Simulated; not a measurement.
**How much do the gradients of K₃VS₄ depend on the method?**

Cell: a COD entry, its atoms then relaxed with PBE in this cell.

Space group Pnma (No. 62); a = 9.1430, b = 10.5900, c = 9.1070 Å.

```
site  Wyckoff  site symmetry       x       y       z
  K1       8d              1  0.0519  0.9545  0.2078
  K9       4c            .m.  0.1398  0.2500  0.4132
   V       4c            .m.  0.2170  0.2500  0.9856
 S17       4c            .m.  0.9991  0.2500  0.0790
 S21       4c            .m.  0.1989  0.2500  0.7497
 S25       8d              1  0.3314  0.0820  0.0526
```

One atom of each set is listed.

First run. Method: Kohn–Sham DFT, PBE, plane waves and PAW, scalar-relativistic, 420 eV cutoff, Γ-centred 3×3×3 k-points, Fermi–Dirac smearing 0.02 eV.

```
site  V_zz (10²¹ V/m²)     η
  K1              1.20  0.73
  K9              1.75  0.56
   V             -0.65  0.76
 S17              0.81  0.51
 S21              1.57  0.48
 S25              0.78  0.16
```

Second run. The same atoms and settings, except that the functional is r2SCAN and the cutoff is 500 eV.

**Question.** What does the second run give?

**Answer.** 

```tsv
site	V_zz	η	change of V_zz
K1	1.31	0.68	+0.11
K9	1.88	0.59	+0.13
V	-0.63	0.71	+0.02
S17	1.43	0.18	+0.62
S21	2.17	0.36	+0.60
S25	1.31	0.11	+0.53
```

The largest change of V_zz is on S17, from 0.81 to 1.43. In per cent, |V_zz| changes by +7 to +9 on K, -3 on V, +38 to +76 on S (all sites that start above 0.5). Where |V_zz| stays above 0.1, η moves most on S17, from 0.51 to 0.18.

Cost: of two timed runs behind this (inputs of 32 atoms), the shorter took 60 s of wall time and the longer 79 s, on 4 threads of AMD EPYC 7R43 (Zen 3). Launch command: `dft run input.yaml --threads 4 --pin off --max-ram 10240MiB --backend cpu --events-out ev --progress --plain --runs-dir out`. The hosts were shared, so the times are rough. The program was a development build.
